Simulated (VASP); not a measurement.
# KNbO3 (Pm-3m) in VASP: notebook, part 2 of 2

VASP 6.6.1.

### 4 Hyperfine couplings, vdW-DF, collinear spin, ferromagnetic start

File INCAR:

```
PREC = Accurate ; ENCUT = 600
EDIFF = 1E-6 ; ISMEAR = 0
SIGMA = 0.01 ; LREAL = False
LASPH = True ; NELM = 60
ALGO = Normal ; ISIF = 2
LWAVE = False ; LCHARG = False
ISPIN = 2 ; MAGMOM = 0.5 0 0 0 0
LORBIT = 11 ; LMAXMIX = 4
GGA = RE ; LUSE_VDW = True
AGGAC = 0.0 ; LHYPERFINE = True
AMIX = 0.2
```

File KPOINTS:

```
regular mesh
0
Gamma
  7 7 7
```

File POSCAR:

```
KNbO3
1.0
    4.0291827800      0.0000000000      0.0000000000
    0.0000000000      4.0291827800      0.0000000000
    0.0000000000      0.0000000000      4.0291827800
Nb K O
1 1 3
Direct
    0.5000000000      0.5000000000      0.5000000000
    0.0000000000      0.0000000000      0.0000000000
    0.5000000000      0.5000000000      0.0000000000
    0.5000000000      0.0000000000      0.5000000000
    0.0000000000      0.5000000000      0.5000000000
```

Potentials or basis: VASP PAW PBE potentials, release 64 (Nb_pv, K_sv, O).

Run with:

```
$ cat potpaw_PBE.64/Nb_pv/POTCAR potpaw_PBE.64/K_sv/POTCAR potpaw_PBE.64/O/POTCAR > POTCAR
$ mpirun -np 1 vasp_std > vasp.out
```

OUTCAR:

```text
PREC = Accurate
   ENCUT = 600
   EDIFF = 1E-6
   ISMEAR = 0
   LREAL = False
   LASPH = True
   NELM = 60
   ISIF = 2
   ISPIN = 2
   LORBIT = 11
   GGA = RE
   AMIX = 0.2

 ion  position               nearest neighbor table
   1  0.500  0.500  0.500-   3 2.01   4 2.01   5 2.01   3 2.01   4 2.01   5 2.01   2 3.49   2 3.49
                             2 3.49   2 3.49   2 3.49   2 3.49   2 3.49   2 3.49
   2  0.000  0.000  0.000-   3 2.85   4 2.85   5 2.85   4 2.85   5 2.85   3 2.85   5 2.85   5 2.85
                             3 2.85   4 2.85   4 2.85   3 2.85   1 3.49   1 3.49   1 3.49   1 3.49
   3  0.500  0.500  0.000-   1 2.01   1 2.01   2 2.85   2 2.85   2 2.85   2 2.85
   4  0.500  0.000  0.500-   1 2.01   1 2.01   2 2.85   2 2.85   2 2.85   2 2.85
   5  0.000  0.500  0.500-   1 2.01   1 2.01   2 2.85   2 2.85   2 2.85   2 2.85

  LATTYP: Found a simple cubic cell.
 ALAT       =     4.0291827800

  Lattice vectors:

 A1 = (   4.0291827800,   0.0000000000,   0.0000000000)
 A2 = (   0.0000000000,   4.0291827800,   0.0000000000)
 A3 = (   0.0000000000,   0.0000000000,   4.0291827800)

Analysis of symmetry for initial positions (statically):
=====================================================================
 Subroutine PRICEL returns:
 Original cell was already a primitive cell.

 Routine SETGRP: Setting up the symmetry group for a
 simple cubic supercell.

 Subroutine GETGRP returns: Found 48 space group operations
 (whereof 48 operations were pure point group operations)
 out of a pool of 48 trial point group operations.

The static configuration has the point symmetry O_h .
[... 1248 lines left out ...]
     4.029182780  0.000000000  0.000000000     0.248189287  0.000000000  0.000000000
     0.000000000  4.029182780  0.000000000     0.000000000  0.248189287  0.000000000
     0.000000000  0.000000000  4.029182780     0.000000000  0.000000000  0.248189287

 POSITION                                       TOTAL-FORCE (eV/Angst)
 -----------------------------------------------------------------------------------
      2.01459      2.01459      2.01459         0.000000      0.000000      0.000000
      0.00000      0.00000      0.00000         0.000000      0.000000      0.000000
      2.01459      2.01459      0.00000         0.000000      0.000000      0.000000
      2.01459      0.00000      2.01459         0.000000      0.000000      0.000000
      0.00000      2.01459      2.01459         0.000000      0.000000      0.000000
 -----------------------------------------------------------------------------------
    total drift:                                0.000000     -0.000000     -0.000000

  FREE ENERGIE OF THE ION-ELECTRON SYSTEM (eV)
  ---------------------------------------------------
  free  energy   TOTEN  =       -26.8726515328 eV

  energy  without entropy=      -26.8726515328  energy(sigma->0) =      -26.87265153

Total vdW correction in eV:      6.9276437

 Fermi contact (isotropic) hyperfine coupling parameter (MHz)
 -------------------------------------------------------------
  ion      A_pw      A_1PS     A_1AE     A_1c      A_tot
 -------------------------------------------------------------
   1       0.000    -0.000    -0.004    -0.001    -0.003
   2      -0.002    -0.002    -0.069    -0.001    -0.069
   3       0.000     0.000    -0.002    -0.000    -0.002
   4       0.000     0.000    -0.002    -0.000    -0.002
   5       0.000     0.000    -0.002    -0.000    -0.002
 -------------------------------------------------------------

 Dipolar hyperfine coupling parameters (MHz)
 ---------------------------------------------------------------------
  ion      A_xx      A_yy      A_zz      A_xy      A_xz      A_yz
 ---------------------------------------------------------------------
   1      -0.000    -0.000     0.000    -0.000    -0.000    -0.000
   2      -0.000    -0.000     0.000    -0.000    -0.000    -0.000
   3       0.001     0.001    -0.001    -0.000    -0.000    -0.000
   4       0.001    -0.001     0.001    -0.000    -0.000    -0.000
   5      -0.001     0.001     0.001    -0.000    -0.000    -0.000
 ---------------------------------------------------------------------

 Total hyperfine coupling parameters after diagonalization (MHz)
 (convention: |A_zz| > |A_xx| > |A_yy|)
 ----------------------------------------------------------------------
  ion      A_xx      A_yy      A_zz     asymmetry (A_yy - A_xx)/ A_zz
 ----------------------------------------------------------------------
   1      -0.003    -0.003    -0.003      -0.000
   2      -0.069    -0.069    -0.069      -0.000
   3      -0.001    -0.001    -0.003      -0.000
   4      -0.001    -0.001    -0.003      -0.000
   5      -0.001    -0.001    -0.003      -0.000
 ---------------------------------------------------------------------

 total charge

# of ion       s       p       d       tot
------------------------------------------
    1        0.410   6.603   2.677   9.690
    2        1.960   5.603   0.043   7.606
    3        1.562   3.504   0.000   5.066
    4        1.562   3.504   0.000   5.066
    5        1.562   3.504   0.000   5.066
--------------------------------------------------
tot          7.057  22.717   2.721  32.495

 magnetization (x)

# of ion       s       p       d       tot
------------------------------------------
    1       -0.000  -0.000  -0.000  -0.000
    2        0.000   0.000   0.000   0.000
    3        0.000   0.000   0.000   0.000
    4        0.000   0.000   0.000   0.000
    5        0.000   0.000   0.000   0.000
--------------------------------------------------
tot          0.000   0.000  -0.000   0.000
```

It took 85 s on 1 thread of Intel Xeon 6975P-C (Granite Rapids), shared host; peak memory 0.45 GiB.

Results:

```yaml
Free_energy: -26.8727 eV
Pressure: 8.2 GPa
Band_gap_on_the_k_mesh: 1.60 eV, indirect (least direct gap 2.08 eV)
Net_moment: 0.00 μB per cell
Valence_electrons_inside_the_program's_atomic_spheres: Nb 9.69; K 7.61; O 5.07
```

Hyperfine coupling, principal values (MHz):
```csv
atom,values
1 Nb,"0.0, 0.0, 0.0"
2 K,"-0.1, -0.1, -0.1"
3 O,"0.0, 0.0, 0.0"
4 O,"0.0, 0.0, 0.0"
5 O,"0.0, 0.0, 0.0"
```

Caveat: the PAW data sets were made with another functional, which shifts forces and pressure a little; an odd mesh through Γ misses points on the zone boundary, where band edges often lie.

### 5 Density of states, PBE+dDsC, spin-orbit coupling, no magnetisation

File run.py:

```python
from ase.calculators.vasp import Vasp
from ase.dft.dos import DOS
from ase.io import read

atoms = read('KNbO3.xyz')
calc = Vasp(
    directory='calc',
    xc='pbe',
    pp='PBE',
    setups='recommended',
    pp_version='54',
    prec='Accurate',
    encut=520,
    ediff=1e-06,
    ismear=-1,
    sigma=0.1,
    lreal=False,
    lasph=True,
    nelm=100,
    algo='Normal',
    isif=2,
    lwave=False,
    lcharg=False,
    lorbit=11,
    lsorbit=True,
    gga_compat=False,
    lmaxmix=4,
    ivdw=4,
    kpts=[5, 5, 5],
    gamma=True,
    nbands=55,
)
atoms.calc = calc

print('energy (eV):', atoms.get_potential_energy())
print('free energy (eV):', atoms.get_potential_energy(force_consistent=True))
print('forces (eV/A):')
print(atoms.get_forces())
print('stress (eV/A^3, Voigt):', atoms.get_stress())
print('Fermi level (eV):', calc.get_fermi_level())
dos = DOS(calc, width=0.1, window=(-10, 10), npts=301)
print('E - E_F (eV), DOS (1/eV)')
for e, g in zip(dos.get_energies(), dos.get_dos()):
    print(f'{e:8.3f} {g:10.4f}')
```

File KNbO3.xyz:

```xyz
5
Lattice="4.0291827800 0.0000000000 0.0000000000 0.0000000000 4.0291827800 0.0000000000 0.0000000000 0.0000000000 4.0291827800" Properties=species:S:1:pos:R:3 pbc="T T T"
Nb     2.0145913900      2.0145913900      2.0145913900
K      0.0000000000      0.0000000000      0.0000000000
O      2.0145913900      2.0145913900      0.0000000000
O      2.0145913900      0.0000000000      2.0145913900
O      0.0000000000      2.0145913900      2.0145913900
```

Potentials or basis: VASP PAW PBE potentials, release 54 (Nb_sv, K_sv, O).

Run with:

```
$ python run.py
```

Run time: 2.7 min. Hardware: 1 thread of Intel Xeon 6975P-C (Granite Rapids), shared host; peak memory 0.34 GiB.

The run converged. Its results:

| Item | Value |
| --- | --- |
| Free energy | -39.7143 eV |
| Pressure | -2.9 GPa |
| Valence electrons inside the program's atomic spheres | Nb 10.30; K 7.61; O 5.05 |
| Hirshfeld charges | Nb +1.03; K +0.30; O -0.44 e |
| Dispersion energy per atom | -0.161 eV |

### 6 Band structure, rSCAN, spin-orbit coupling, no magnetisation

File INCAR:

```
SYSTEM = KNbO3
PREC = Accurate
ENCUT = 520
EDIFF = 1E-7
ISMEAR = -1
SIGMA = 0.05
LREAL = .FALSE.
LASPH = .TRUE.
NELM = 100
ALGO = Normal
ISIF = 2
LWAVE = .FALSE.
LCHARG = .FALSE.
MAGMOM = 0 0 0 0 0 0 0 0 0 0 0 0 0 0 0
LORBIT = 11
LSORBIT = .TRUE.
GGA_COMPAT = .FALSE.
LMAXMIX = 4
METAGGA = RSCAN
LMIXTAU = .TRUE.
NBANDS = 53
```

File KPOINTS:

```
Automatic mesh
0
G
  5 5 5
  0 0 0
```

File POSCAR:

```
KNbO3
1.0
    4.0291827800      0.0000000000      0.0000000000
    0.0000000000      4.0291827800      0.0000000000
    0.0000000000      0.0000000000      4.0291827800
Nb K O
1 1 3
Cartesian
    2.0145913900      2.0145913900      2.0145913900
    0.0000000000      0.0000000000      0.0000000000
    2.0145913900      2.0145913900      0.0000000000
    2.0145913900      0.0000000000      2.0145913900
    0.0000000000      2.0145913900      2.0145913900
```

File KPOINTS_OPT:

```
path GXMGRX,MR
10
line-mode
reciprocal
 0.0000000000  0.0000000000  0.0000000000  G
 0.0000000000  0.5000000000  0.0000000000  X

 0.0000000000  0.5000000000  0.0000000000  X
 0.5000000000  0.5000000000  0.0000000000  M

 0.5000000000  0.5000000000  0.0000000000  M
 0.0000000000  0.0000000000  0.0000000000  G

 0.0000000000  0.0000000000  0.0000000000  G
 0.5000000000  0.5000000000  0.5000000000  R

 0.5000000000  0.5000000000  0.5000000000  R
 0.0000000000  0.5000000000  0.0000000000  X

 0.5000000000  0.5000000000  0.0000000000  M
 0.5000000000  0.5000000000  0.5000000000  R
```

Potentials or basis: VASP PAW PBE potentials, release 64 (Nb_pv, K_sv, O).

Run with:

```
$ cat potpaw_PBE.64/Nb_pv/POTCAR potpaw_PBE.64/K_sv/POTCAR potpaw_PBE.64/O/POTCAR > POTCAR
$ mpirun -np 1 vasp_ncl > vasp.out
```

Wall time 19 min (1 thread of Intel Xeon 6975P-C (Granite Rapids), shared host); peak memory 0.37 GiB.

The run converged. Its results:

| Item | Value |
| --- | --- |
| Free energy | -80.5366 eV |
| Pressure | -0.5 GPa |
| Valence electrons inside the program's atomic spheres | Nb 9.69; K 7.69; O 5.08 |

Caveat: the PAW data sets were made with another functional, which shifts forces and pressure a little.

### 7 For comparison

An earlier run on the cell as given: functional PBE; potentials or basis VASP PAW PBE potentials, release 64 (Nb_sv, K_sv, O); cutoff 520 eV; k mesh 7 × 7 × 7; occupations fermi-dirac, width 0.05 eV; no spin polarisation.

* Pressure: -0.5 GPa
* Band gap on the k mesh: 1.56 eV, indirect (least direct gap 2.17 eV)

### 8 Overview

```tsv
task	level	potentials or basis	spin	U	k mesh	cutoff (eV)	smearing	other keys	gap on the mesh (eV)	pressure (GPa)
band structure	revPBE+D3	VASP PAW PBE potentials, release 64 (Nb_sv_GW, K_sv_GW, O_GW)	off	-	7 × 7 × 7	600	gaussian 0.01 eV	EDIFF = 1e-05	1.60	-
Berry-phase polarisation	PBE+TS+U	VASP PAW PBE potentials, release 64 (Nb_sv, K_sv, O)	off	Nb d U = 3.5 eV	7 × 7 × 7	450	gaussian 0.1 eV	PREC = High; ENCUT = 450	-	-
hyperfine couplings	vdW-DF	VASP PAW PBE potentials, release 64 (Nb_pv, K_sv, O)	collinear, ferromagnetic start	-	7 × 7 × 7	600	gaussian 0.01 eV	ENCUT = 600; AMIX = 0.2	1.60	8.2
density of states	PBE+dDsC	VASP PAW PBE potentials, release 54 (Nb_sv, K_sv, O)	SOC, no magnetisation	-	5 × 5 × 5	520	fermi-dirac 0.1 eV	-	-	-2.9
band structure	rSCAN	VASP PAW PBE potentials, release 64 (Nb_pv, K_sv, O)	SOC, no magnetisation	-	5 × 5 × 5	520	fermi-dirac 0.05 eV	-	-	-0.5
single point	PBE	VASP PAW PBE potentials, release 64 (Nb_sv, K_sv, O)	off	-	7 × 7 × 7	520	fermi-dirac 0.05 eV	-	1.56	-0.5
```

Alike in all rows: cell as given.

Caveats: the PAW data sets were made with another functional, which shifts forces and pressure a little (some runs); an odd mesh through Γ misses points on the zone boundary, where band edges often lie (some runs); the cutoff is under 1.25 times the usual one of these potentials, so pressure, stress and relaxed cells hold a basis-set (Pulay) error (some runs).

Absolute energies hang on the potentials; compare differences alone.
